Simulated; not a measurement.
# Structures of Te$_{2}$W: which is lowest?

Plane-wave DFT with scalar-relativistic PAW potentials, cutoff 420 eV, Γ-centred meshes chosen by cell and gap, Gaussian smearing with energies taken to zero width. Every cell was relaxed (cell and atoms) in a run of its own, within the symmetry of its start. Functional: PBEsol.

Relaxed structures (starts from databases or built by putting these elements on another compound's sites):
A. P6_3/mmc, 6 atoms in the computed cell, a = 3.497 Å, c = 14.071 Å; sites (symmetry × multiplicity) Te 3m. × 4, W -6m2 × 2; start: database
B. P-6m2, 3 atoms in the computed cell, a = 3.497 Å, c = 17.714 Å; sites (symmetry × multiplicity) Te 3m. × 2, W -6m2 × 1; start: built
C. P-3m1, 6 atoms in the computed cell, a = 3.496 Å, c = 24.383 Å; sites (symmetry × multiplicity) Te 3m. × 2 + 3m. × 2, W 3m. × 2; start: database

Problem. Rank them by energy. Could pressure change the order?

Solution.
```csv
structure,group,E − E(lowest) (meV/atom),V (Å³/atom),gap on mesh (eV)
A,P6_3/mmc,0.0,24.83,0.84
C,P-3m1,13.0,43.01,1.09
B,P-6m2,26.6,62.52,1.20
```

A is lowest, 13 meV/atom under C. The lowest is also the densest of these, so pressure wouldn't bring one of the others in at first order. Other structures may lie lower than all of these, and vibrations aren't counted.

Spin-orbit coupling is left out, which matters for the bands of heavy elements. Each cell of Te2W holds layers, and where no dispersion correction was added their binding is poorly described.

Time and hardware: 3 timed runs behind this (PBEsol cell relaxation; inputs of 3 to 6 atoms) needed 17 s to 1.8 min of wall time each, on 1 to 4 threads of various AMD EPYC, Arm Neoverse and Intel Xeon processors. Launch command of the longest: `dft run input.yaml --threads 1 --pin off --max-ram 2560MiB --backend cpu --events-out ev --progress --plain --runs-dir out`. The hosts were shared, and the program was a development build.
